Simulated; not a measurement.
# AlGaN2: further runs on the relaxed cell

One table from this session's results is given with a row withheld; the runs are named, their logs left out.

Program: an electronic-structure code. Level of theory: DFT r2SCAN, scalar-relativistic, plane waves, PAW. These are calculated values, not measurements.

1 further run of the same task is left out (set aside as unsound or not needed).

### The structure to begin with

It takes space group P3m1 (No. 156, trigonal). Conventional cell: a = 3.143 Å, b = 3.143 Å, c = 5.093 Å, α = 90.00°, β = 90.00°, γ = 120.00°. Al (site symmetry 3m) has 4 N at 1.89 to 1.90 Å as nearest neighbours. Around Ga (site symmetry 3m) lie 4 N at 1.93 to 1.96 Å. Around N (site symmetry 3m) lie 3 Al at 1.90 Å and 1 Ga at 1.96 Å. N (site symmetry 3m) is surrounded by 1 Al at 1.89 Å and 3 Ga at 1.93 Å.

Coordinates:

```
Al Ga N
1.0
     3.14336    0.00000    0.00000
    -1.57168    2.72223    0.00000
     0.00000    0.00000    5.09305
Al Ga N
1 1 2
Direct
  0.00000 0.00000 0.99931
  0.66667 0.33333 0.49730
  0.66667 0.33333 0.11220
  0.00000 0.00000 0.62758
```

It goes back to an entry of the Materials Project, which need not be the stable form.

It is the result of an earlier relaxation at this level (volume 10.90 Å³/atom; gap on the mesh: 3.39 eV).

The first run:

Input file input.yaml:

```yaml
crystal:
  lattice:
    - [3.1116107668, 0.0, 0.0]
    - [-1.5558053834, 2.6947339708, 0.0]
    - [0.0, 0.0, 5.0416016421]
  atoms:
    - { symbol: Al, position: [0.0, 0.0, 0.9993125558] }
    - { symbol: Ga, position: [0.6666666667, 0.3333333333, 0.4973012057] }
    - { symbol: "N", position: [0.6666666667, 0.3333333333, 0.1122040998] }
    - { symbol: "N", position: [0.0, 0.0, 0.6275821488] }
basis:
  ecutwfc: 500
kpoints:
  mp_grid: { grid: [12, 12, 6] }
hamiltonian:
  xc: r2scan
scf:
  occupations: { method: gaussian, width: 0.02 }
output:
  forces: true
  stress: true
  eigenvalues: true
relax:
  adjacent_minimum: "off"
  f_tol: 0.01
  max_steps: 30
  cell: { stress_tol: 0.1, fix: [volume] }
```

Run with:

```bash
$ dft run input.yaml --threads 1 --pin off --max-ram 2560MiB --backend cpu --events-out ev --progress --plain --runs-dir out
```

Among the steps run: Point at V/V0 = 0.97; Volume × 1.03; The cell scaled to 0.94 of its volume; The cell scaled to 1.06 of its volume; Point at V/V0 = 0.91; Volume × 1.10; Point at V/V0 = 0.88.

One of the session's tables, all rows but one given; the rest of the session is left out.

It belongs to the step «Equation of state». 

| volume (Å³/atom) | energy above the lowest point (meV/atom) | pressure (GPa) | gap on the mesh (eV) |
| --- | --- | --- | --- |
| 9.588 | 124.0 | 33.81 | 4.38 |
| 9.915 | 66.0 | 23.32 | 4.12 |
| 10.242 | ? | ? | ? |
| 10.568 | 6.6 | 6.63 | 3.63 |
| 10.895 | 0.0 | 0.00 | 3.39 |
| 11.222 | 5.9 | -5.69 | 3.17 |
| 11.549 | 22.6 | -10.57 | 2.95 |
| 11.985 | 59.0 | -16.01 | 2.68 |

Q: Estimate the row for volume (Å³/atom) = 10.242 from the others.

Worked estimate for «energy above the lowest point (meV/atom)». A straight line through the neighbours (9.915, 66.0) and (10.568, 6.6) gives 66.0 + (6.6 − 66.0) × (10.242 − 9.915) / (10.568 − 9.915) = 36.3; a parabola fitted to 4 rows on both sides gives 27.7.

The run gave: energy above the lowest point (meV/atom): 27.8; pressure (GPa): 14.34; gap on the mesh (eV): 3.87. In «energy above the lowest point (meV/atom)» the line misses by +8.5 and the parabola by -0.1.

Wall time of the runs with 4 atoms in the input, where recorded: r2SCAN fixed-volume relaxation (7 runs), 19 to 31 s each on one thread of Intel Xeon 6975P-C (Granite Rapids); r2SCAN cell relaxation, 38 s on one thread of Intel Xeon Platinum 8488C (Sapphire Rapids). The times give a sense of scale, and aren't a controlled comparison. The hosts were shared with other jobs. The program was a development build.
